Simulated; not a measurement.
PdPt:

```xyz
2
Lattice="1.3834 0.7987 4.5604 -1.3834 0.7987 4.5604 0.0000 -1.5974 4.5604" Properties=species:S:1:pos:R:3 pbc="T T T"
Pt    0.0000    0.0000    6.8406
Pd    0.0000    0.0000    0.0000
```

The cell comes from a database or a generator and needn't be the stable form of this composition.

| Item | Value |
| --- | --- |
| Program | unnamed code |
| Task | relaxation of cell and atoms |
| Functional | PBEsol |
| Dispersion | D4 |
| Potentials or basis | built-in PAW |
| Cutoff | 420 eV (not typed: the program's choice for these potentials) |
| k mesh | 11 × 11 × 11 |
| Occupations | fermi-dirac, width 0.05 eV |
| Spin | no spin polarisation |

At the start: volume 15.12 Å³/atom.

Problem. Where does the relaxation end?

Solution. It ends after 6 steps and the volume is 14.52 Å³/atom (-4.0 %); space group R-3m (No. 166, to 0.05 Å).

Step by step:
```
step  energy change (eV)  largest force (eV/Å)  volume (Å³)
   1              0.0000                0.0000        30.23
   2             -0.0376                0.0000        29.18
   3             -0.0385                0.0000        29.01
   4             -0.0386                0.0000        29.03
   5             -0.0386                0.0000        29.04
   6             -0.0381                0.0000        29.04
```

Final structure:
```yaml
crystal:
  lattice:
    - [1.37008, 0.79102, 4.46530]
    - [-1.37008, 0.79102, 4.46530]
    - [0.00000, -1.58203, 4.46530]
  atoms:
    - { symbol: Pt, position: [0.50000, 0.50000, 0.50000] }
    - { symbol: Pd, position: [0.00000, 0.00000, 0.00000] }
```

Caveat: the plane-wave basis is chosen anew once the cell has moved, so the energies of steps on either side of that aren't comparable; pairwise dispersion overbinds metals, which lowers pressure and volume; the PAW data sets come from PBE, with cores solved anew for the run's functional, which leaves a small shift of forces and pressure.

Cost: the PBEsol+D4 cell relaxation behind this (2 atoms in its input) took 20 s on 2 threads of Arm Neoverse V1, with a peak memory of 0.39 GiB. Command: `dft run input.yaml --threads 2 --pin off --max-ram 5632MiB --backend cpu --events-out ev --progress --plain --runs-dir out`. The host was shared, so the time is rough. The program was a development build.
